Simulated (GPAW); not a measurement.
# CrAgS2 (R3m) in GPAW: reference runs

Aim: a first look at CrAgS2 with PBEsol, on the cell as given.

Everything below comes from runs of GPAW 26.7.0. Logs are shortened: lines on timing, memory, paths and dates and some standing lists are left out, and cuts for length are marked. The log counts tension as positive stress, the text compression.

## Step 1: The crystal as given

It takes space group R3m (No. 160, trigonal). Conventional cell: a = 3.497 Å, b = 3.497 Å, c = 20.481 Å, α = 90.00°, β = 90.00°, γ = 120.00°. Ag (site symmetry 3m) has 4 S at 2.36 to 2.71 Å as nearest neighbours. Cr (site symmetry 3m) has 6 S at 2.39 to 2.45 Å as nearest neighbours. S (site symmetry 3m) has 3 Cr at 2.45 Å and 3 Ag at 2.71 Å as nearest neighbours. S (site symmetry 3m) has 1 Ag at 2.36 Å and 3 Cr at 2.39 Å as nearest neighbours.

## Step 2: Single point, PBEsol, collinear spin, ferromagnetic start

run.py reads:

```python
from ase import Atoms
from ase.dft.bandgap import bandgap
from ase.io import write
from ase.units import Bohr, GPa
from ase.parallel import parprint
from gpaw import GPAW, PW, setup_paths
from gpaw.elf import elf_from_dft_calculation

setup_paths.insert(0, '.')

atoms = Atoms(['Ag', 'Cr', 'S', 'S'],
              cell=[[1.7487, 1.0096124157, 6.827],
                    [-1.7487, 1.0096124157, 6.827],
                    [0.0, -2.0192248315, 6.827]],
              scaled_positions=[[0.844, 0.844, 0.844],
                                [0.0, 0.0, 0.0],
                                [0.2659, 0.2659, 0.2659],
                                [0.7287, 0.7287, 0.7287]],
              pbc=True)
atoms.set_initial_magnetic_moments([0.0, 3.0, 0.0, 0.0])

calc = GPAW(mode=PW(600),
            xc='PBEsol',
            kpts={'size': (9, 9, 9), 'gamma': True},
            occupations={'name': 'fermi-dirac', 'width': 0.05},
            nbands=33,
            convergence={'density': 1e-05, 'energy': 1e-05},
            maxiter=150,
            txt='gpaw.txt')
atoms.calc = calc
energy = atoms.get_potential_energy()
forces = atoms.get_forces()
stress = atoms.get_stress()
calc.write('gs.gpw')
write('result.traj', atoms)
parprint(f'Energy: {energy:.6f} eV')
parprint('Forces (eV/A):')
parprint(forces.round(4))
parprint('Stress (GPa):', (stress / GPa).round(3))
parprint('Moments:', calc.get_magnetic_moments().round(3))
parprint('Fermi level:', round(calc.get_fermi_level(), 4), 'eV')
parprint(f'Gap: {bandgap(calc)[0]:.4f} eV, direct: {bandgap(calc, direct=True)[0]:.4f} eV')

# fields on the real-space grid
write('density.cube', atoms, data=calc.get_pseudo_density() * Bohr**3)
write('potential.cube', atoms, data=calc.get_electrostatic_potential())
write('spin.cube', atoms, data=(calc.get_pseudo_density(spin=0) - calc.get_pseudo_density(spin=1)) * Bohr**3)
write('elf.cube', atoms, data=elf_from_dft_calculation(calc).data)
```

Potentials or basis: PAW data sets generated in the run's folder for this functional, pw.

Command:

```
gpaw-setup -f PBEsol Ag Cr S
OMP_NUM_THREADS=1 mpirun -n 4 gpaw python run.py
```

gpaw.txt:

```text
__  _  _
 | _ |_)|_||  |
 |__||  | ||/\| - 26.7.0

Input parameters:
  mode=PW(ecut=600.0),
  convergence={'density': 1e-05, 'energy': 1e-05},
  kpts=MonkhorstPack(size=(9, 9, 9), gamma=True),
  maxiter=150,
  nbands=33,
  occupations=Occupations(name='fermi-dirac', width=0.05),
  xc=XC(name='PBEsol')

Diagonalizing LCAO Hamiltonian
Converting LCAO to pw mode

       Ag

       S

       S

       Cr

Atoms  # Å, Bohr magnetons
|   | symbol |         x |         y |         z |    initial magnetic moments |
|---|--------|-----------|-----------|-----------|-----------------------------|
| 0 |     Ag | -0.000000 | -0.000000 | 17.285964 | ( 0.0000,  0.0000,  0.0000) |
| 1 |     Cr |  0.000000 |  0.000000 |  0.000000 | ( 0.0000,  0.0000,  3.0000) |
| 2 |      S |  0.000000 | -0.000000 |  5.445898 | ( 0.0000,  0.0000,  0.0000) |
| 3 |      S | -0.000000 | -0.000000 | 14.924505 | ( 0.0000,  0.0000,  0.0000) |

Unit cell  # Å
| periodic |         x |         y |        z |  lengths |    angles |
|----------|-----------|-----------|----------|----------|-----------|
|      yes |  1.748700 |  1.009612 | 6.827000 | 7.119354 | 28.437690 |
|      yes | -1.748700 |  1.009612 | 6.827000 | 7.119354 | 28.437690 |
|      yes |  0.000000 | -2.019225 | 6.827000 | 7.119354 | 28.437690 |

Number of symmetries: 6
Symmetry operations  # r_c * U_cc + t_c -> r_c
|   | kind |            matrix            |
|---|------|------------------------------|
| 0 |  E   |  1, 0, 0,  0, 1, 0,  0, 0, 1 |
| 1 |  σ   |  1, 0, 0,  0, 0, 1,  0, 1, 0 |
| 2 |  σ   |  0, 1, 0,  1, 0, 0,  0, 0, 1 |
| 3 |  C3  |  0, 1, 0,  0, 0, 1,  1, 0, 0 |
| 4 |  C3  |  0, 0, 1,  1, 0, 0,  0, 1, 0 |
| 5 |  σ   |  0, 0, 1,  0, 1, 0,  1, 0, 0 |

BZ-sampling:
  Number of BZ points: 729
  Number of IBZ points: 85

  Monkhorst-Pack size: [9, 9, 9]
  Monkhorst-Pack shift: [0, 0, 0]

K-points  # in reciprocal-cell coordinates
|     |                                coordinates |     weight |
|-----|--------------------------------------------|------------|
|   0 | (  0.00000000,   0.00000000,   0.00000000) | 0.00137174 |
|   1 | (  0.11111111,   0.00000000,  -0.11111111) | 0.00823045 |
|   2 | (  0.11111111,   0.00000000,   0.00000000) | 0.00823045 |
|   3 | (  0.11111111,   0.11111111,  -0.11111111) | 0.00823045 |
|   4 | (  0.11111111,   0.11111111,   0.00000000) | 0.00823045 |
|   5 | (  0.11111111,   0.11111111,   0.11111111) | 0.00274348 |
|   6 | (  0.22222222,  -0.11111111,  -0.11111111) | 0.00823045 |
|   7 | (  0.22222222,   0.00000000,  -0.22222222) | 0.00823045 |
|   8 | (  0.22222222,   0.00000000,  -0.11111111) | 0.01646091 |
|   9 | (  0.22222222,   0.00000000,   0.00000000) | 0.00823045 |
| ... |                                            |            |
|  84 | (  0.44444444,   0.44444444,   0.44444444) | 0.00274348 |

Plane wave coefficients: 2428
Cutoff: 600.0 eV

Spin-components: 2 (collinear spins)
Bands:           33
Projectors:      22
Spin-degeneracy: 1
[... 108 lines left out ...]
  Fourier metric: weight=20.0, sigma=0.015

occupation numbers:
  Fermi-Dirac:
    width: 0.0500  # eV

poisson solver:
  ecut: 4800.0  # eV

xc functional:
  name: PBEsol with 2 nearest neighbor stencil

convergence criteria:
- Maximum integral of absolute [dens]ity change: 1e-05 electrons / valence electron
- Maximum [total energy] change in last 3 cyles: 1e-05 eV / valence electron
- Maximum integral of absolute [eigenst]ate change: 4e-08 eV^2 / valence electron
maximum number of iterations: 150

SCF iterations
|iter     | |      energy | eigst |  dens |  magmom |
|---------|-|-------------|-------|-------|---------|
|iter:   1| |  -26.357435 | +0.11 |       |  +2.9842|
|iter:   2| |  -24.020163 | -1.56 | -0.80 |  +2.9531|
|iter:   3| |  -23.957337 | -3.05 | -1.13 |  +2.9553|
|iter:   4| |  -23.930691 | -2.62 | -1.17 |  +2.9638|
|iter:   5| |  -24.042082 | -2.81 | -1.28 |  +2.9703|
|iter:   6| |  -24.085905 | -3.15 | -1.42 |  +2.9752|
|iter:   7| |  -24.107913 | -3.27 | -1.72 |  +2.9886|
|iter:   8| |  -24.107392 | -4.23 | -2.24 |  +2.9966|
|iter:   9| |  -24.107457 | -4.74 | -2.59 |  +2.9995|
|iter:  10| |  -24.107333c| -5.05 | -2.85 |  +3.0008|
|iter:  11| |  -24.107329c| -6.06 | -3.27 |  +3.0006|
|iter:  12| |  -24.107333c| -7.27 | -3.69 |  +3.0003|
|iter:  13| |  -24.107334c| -7.93c| -4.02 |  +3.0000|
|iter:  14| |  -24.107335c| -8.14c| -4.23 |  +2.9999|
|iter:  15| |  -24.107335c| -8.27c| -4.82 |  +2.9999|
|iter:  16| |  -24.107335c| -8.97c| -5.43c|  +2.9999|

Converged in 16 steps
Energy contributions relative to reference atoms: (reference = -194762.490348)

Energy contributions:
  Kinetic:          -0.448184
  Coulomb:          -5.613315
  Zero:              0.425695
  External:          0.000000
  Xc:              -18.471498
  Entropy:          -0.000064
  Spinorbit:         0.000000
  ----------------------------
  Free energy:     -24.107367
  Extrapolated:    -24.107335

dipole moment: (0.000000, 0.000000, -18.241919)  # |e|*Ang

Total magnetic moment: (0.000000, 0.000000, 2.999881)

Local magnetic moments
|        x |        y |         z |
|----------|----------|-----------|
| 0.000000 | 0.000000 |  0.012993 |  # Ag   0
| 0.000000 | 0.000000 |  2.738065 |  # Cr   1
| 0.000000 | 0.000000 | -0.027136 |  # S    2
| 0.000000 | 0.000000 | -0.065351 |  # S    3

Fermi level: 6.650
Eigenvalues  # (at kpt = [0.000, 0.000, 0.000])
| band index |      eig [eV] | occ [0-1] |      eig [eV] | occ [0-1] |
|------------|---------------|-----------|---------------|-----------|
|          0 |       -48.494 |     1.000 |       -48.487 |     1.000 |
|        ... |               |           |               |           |
|         10 |         2.583 |     1.000 |         2.615 |     1.000 |
|         11 |         2.954 |     1.000 |         3.690 |     1.000 |
|         12 |         2.954 |     1.000 |         3.690 |     1.000 |
|         13 |         4.938 |     1.000 |         4.943 |     1.000 |
|         14 |         4.996 |     1.000 |         6.171 |     1.000 |
|         15 |         4.996 |     1.000 |         6.171 |     1.000 |
|         16 |         5.156 |     1.000 |         7.353 |     0.000 |
|         17 |         6.182 |     1.000 |         7.631 |     0.000 |
|         18 |         6.182 |     1.000 |         7.634 |     0.000 |
|         19 |         8.283 |     0.000 |         8.864 |     0.000 |
|         20 |         8.504 |     0.000 |         9.672 |     0.000 |
|         21 |         8.504 |     0.000 |         9.672 |     0.000 |
|         22 |        11.831 |     0.000 |        12.158 |     0.000 |
|         23 |        13.944 |     0.000 |        14.466 |     0.000 |
|         24 |        14.313 |     0.000 |        14.754 |     0.000 |
|        ... |               |           |               |           |
|         32 |        18.946 |     0.000 |        19.774 |     0.000 |

Gap: 0.635 eV
Transition (v -> c):
  (s=0, k=1, n=18, [0.11, 0.00, -0.11]) -> (s=1, k=79, n=16, [0.44, 0.44, -0.11])
Direct/indirect transitions are different
Direct gap: 0.765 eV
Transition at: (s=0, k=7, n=18, [0.22, 0.00, -0.22])

Forces  # eV/Ang
|        x |        y |        z |
|----------|----------|----------|
|  0.00000 | -0.00000 |  0.43216 |  # Ag   0
|  0.00000 |  0.00000 | -0.10068 |  # Cr   1
|  0.00000 | -0.00000 |  0.17718 |  # S    2
| -0.00000 |  0.00000 | -0.50858 |  # S    3

Stress tensor  # eV/Ang^3
|         x |        y |         z |
|-----------|----------|-----------|
|  0.019179 | 0.000000 | -0.000000 |
|  0.000000 | 0.019179 |  0.000000 |
| -0.000000 | 0.000000 |  0.025638 |

# Writing to gs.gpw (mode='')
```

It took 5.7 min on 4 MPI ranks of Arm Neoverse V1, shared host; peak memory 0.43 GiB.

What came out:

```
Free energy            : -24.1074 eV
Pressure               : -3.4 GPa
Largest force          : 0.509 eV/Å
Band gap on the k mesh : 0.63 eV, indirect (least direct gap 0.77 eV)
Net moment             : 3.00 μB per cell
Site moments           : Ag +0.01; Cr +2.74; S -0.03, -0.07 μB
```

Forces in eV/Å, atoms in the order of the input:
```
Ag   0.000  0.000  0.432
Cr   0.000  0.000 -0.101
S    0.000  0.000  0.177
S    0.000  0.000 -0.509
```

Caveat: an odd mesh through Γ misses points on the zone boundary, where band edges often lie; a cell with one magnetic atom can't hold antiferromagnetic order, which such compounds often take; the program warned that so skewed a cell can give wrong results.
